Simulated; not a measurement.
# Ti: the cost of one run

Method: DFT r2SCAN, scalar-relativistic, plane waves, PAW.

3 further runs of the same task are left out: 1 that didn't finish, 2 set aside as unsound or not needed.

## Step 1: The structure to begin with

The structure is hexagonal, space group P6_3/mmc (No. 194). Conventional cell: a = 2.936 Å, b = 2.936 Å, c = 4.636 Å, α = 90.00°, β = 90.00°, γ = 120.00°. Ti (site symmetry -6m2) is surrounded by 12 Ti at 2.87 to 2.94 Å.

Coordinates:

```cif
data_structure
_symmetry_space_group_name_H-M 'P 1'
_symmetry_Int_Tables_number 1
_cell_length_a 2.9358
_cell_length_b 2.9358
_cell_length_c 9.2724
_cell_angle_alpha 90.000
_cell_angle_beta 90.000
_cell_angle_gamma 120.000
_cell_volume 69.21
loop_
_atom_site_label
_atom_site_type_symbol
_atom_site_fract_x
_atom_site_fract_y
_atom_site_fract_z
_atom_site_occupancy
Ti1 Ti 0.33333 0.66667 0.12500 1
Ti2 Ti 0.33333 0.66667 0.62500 1
Ti3 Ti 0.66667 0.33333 0.37500 1
Ti4 Ti 0.66667 0.33333 0.87500 1
```

It is built from the cell relaxed beforehand with the same method (17.30 Å³/atom).

## Step 2: The reference: the undisturbed cell on the scan's mesh

File input.yaml:

```yaml
crystal:
  lattice:
    - [2.9357969418, 0.0, 0.0]
    - [-1.4678984709, 2.5424747319, 0.0]
    - [0.0, 0.0, 9.2723858191]
  atoms:
    - { symbol: Ti, position: [0.3333333333, 0.6666666667, 0.125] }
    - { symbol: Ti, position: [0.3333333333, 0.6666666667, 0.625] }
    - { symbol: Ti, position: [0.6666666667, 0.3333333333, 0.375] }
    - { symbol: Ti, position: [0.6666666667, 0.3333333333, 0.875] }
basis:
  ecutwfc: 500
kpoints:
  mp_grid: { grid: [12, 12, 4] }
hamiltonian:
  xc: r2scan
scf:
  occupations: { method: gaussian, width: 0.15 }
output:
  forces: true
  stress: true
  eigenvalues: true
  write_density: true
  write_potential: true
  elf: true
  volumetric_format: npy
```

Command:

```console
$ dft run input.yaml --threads 2 --pin off --max-ram 5120MiB --backend cpu --events-out ev --progress --plain --runs-dir out
```

Q: Estimate wall time and peak memory on 2 threads of Arm Neoverse V2, shared host.

About 8.4 s, with a peak of 0.57 GiB.
